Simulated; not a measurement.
Computed with DFT PBE, scalar-relativistic, plane waves, PAW. Settings: cutoff 420 eV, Γ-centred meshes no coarser than 0.19 Å⁻¹ for metals and 0.3 Å⁻¹ for insulators (2π included), Gaussian smearing.

These are static lattice energies at zero pressure. Only the structures computed here compete, so a lower one can exist. For metals, differences of a few meV/atom aren't resolved. Spin–orbit coupling is left out. No run is spin-polarised.

23 distinct structures were compared, and only named types are asked about.

Question: Which is lower for Au, the samarium (9R) or the bcc structure, and by how much?

Answer: The samarium (9R) structure, by 13 meV/atom. It takes 18.0 Å³/atom against 18.0.

Question: Which is lower for Au, the bcc or the hcp structure, and by how much?

Answer: The hcp structure, by 15 meV/atom. It takes 18.0 Å³/atom against 18.0.

Question: Which is lower for Au, the bcc or the fcc structure, and by how much?

Answer: The fcc structure, by 20 meV/atom. It takes 18.0 Å³/atom against 18.0.

Cost: 55 of the runs behind this (PBE cell relaxation) needed 2.5 s to 5.6 min of wall time each (median 45 s), on 1 to 8 threads of various Arm Neoverse and Intel Xeon processors (where recorded). Some hosts were shared with other jobs. The program was a development build.
